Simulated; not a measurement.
Input, command and steps of a relaxation.

```yaml
crystal:
  lattice:
    - [0.0, 2.466883, 2.466883]
    - [2.466883, 0.0, 2.466883]
    - [2.466883, 2.466883, 0.0]
  atoms:
    - { symbol: Hg, position: [0.0, 0.0, 0.0] }
    - { symbol: O, position: [0.5, 0.5, 0.5] }
basis:
  ecutwfc: 420
kpoints:
  mp_grid: { grid: [14, 14, 14] }
hamiltonian:
  xc: pbe
  dispersion: d3bj
scf:
  occupations: { method: gaussian, width: 0.1 }
output:
  forces: true
  stress: true
  eigenvalues: true
  write_density: true
  write_potential: true
  elf: true
  volumetric_format: npy
relax:
  adjacent_minimum: "off"
  f_tol: 0.005
  max_steps: 80
  cell: { stress_tol: 0.05 }
```

```bash
dft run input.yaml --threads 1 --pin off --max-ram 2560MiB --backend cpu --events-out ev --progress --plain --runs-dir out
```

Computed with DFT PBE+D3(BJ), scalar-relativistic, plane waves, PAW.

Of 7 frames 6 are shown, positions in Å and forces in eV/Å; the SCF threshold varies from step to step. Steps run on the plane waves of an earlier cell, with a Pulay correction in the pressure. The basis is chosen afresh for the last frame, the zero of the energies, and at times for earlier ones too; energy and pressure step there, also at an unchanged geometry.

```xyz
2
Lattice="0.0000 2.4669 2.4669 2.4669 0.0000 2.4669 2.4669 2.4669 0.0000" Properties=species:S:1:pos:R:3:forces:R:3 pbc="T T T" step=1 free_energy_over_end_meV_per_atom=5.82 pressure_GPa=-3.70
Hg    0.0000    0.0000    0.0000    0.0000    0.0000    0.0000
O     2.4669    2.4669    2.4669    0.0000    0.0000    0.0000
2
Lattice="0.0000 2.4246 2.4246 2.4246 0.0000 2.4246 2.4246 2.4246 0.0000" Properties=species:S:1:pos:R:3:forces:R:3 pbc="T T T" step=2 free_energy_over_end_meV_per_atom=0.36 pressure_GPa=2.59
Hg    0.0000    0.0000    0.0000    0.0000    0.0000    0.0000
O     2.4246    2.4246    2.4246    0.0000    0.0000    0.0000
2
Lattice="0.0000 2.4416 2.4416 2.4416 0.0000 2.4416 2.4416 2.4416 0.0000" Properties=species:S:1:pos:R:3:forces:R:3 pbc="T T T" step=3 free_energy_over_end_meV_per_atom=-1.05 pressure_GPa=-0.15
Hg    0.0000    0.0000    0.0000    0.0000    0.0000    0.0000
O     2.4416    2.4416    2.4416    0.0000    0.0000    0.0000
2
Lattice="0.0000 2.4407 2.4407 2.4407 0.0000 2.4407 2.4407 2.4407 0.0000" Properties=species:S:1:pos:R:3:forces:R:3 pbc="T T T" step=4 free_energy_over_end_meV_per_atom=-1.10 pressure_GPa=-0.01
Hg    0.0000    0.0000    0.0000    0.0000    0.0000    0.0000
O     2.4407    2.4407    2.4407    0.0000    0.0000    0.0000
2
Lattice="0.0000 2.4407 2.4407 2.4407 0.0000 2.4407 2.4407 2.4407 0.0000" Properties=species:S:1:pos:R:3:forces:R:3 pbc="T T T" step=5 free_energy_over_end_meV_per_atom=0.01 pressure_GPa=-0.13
Hg    0.0000    0.0000    0.0000    0.0000    0.0000    0.0000
O     2.4407    2.4407    2.4407    0.0000    0.0000    0.0000
2
Lattice="0.0000 2.4399 2.4399 2.4399 0.0000 2.4399 2.4399 2.4399 0.0000" Properties=species:S:1:pos:R:3:forces:R:3 pbc="T T T" step=7 free_energy_over_end_meV_per_atom=0.00 pressure_GPa=0.00
Hg    0.0000    0.0000    0.0000    0.0000    0.0000    0.0000
O     2.4399    2.4399    2.4399    0.0000    0.0000    0.0000
```

The run took 14 s on 1 thread of Intel(R) Xeon(R) 6975P-C (Granite Rapids), with other jobs on the host, peak memory 0.39 GiB.

Spin–orbit coupling is left out, which can shift energies with elements as heavy as these.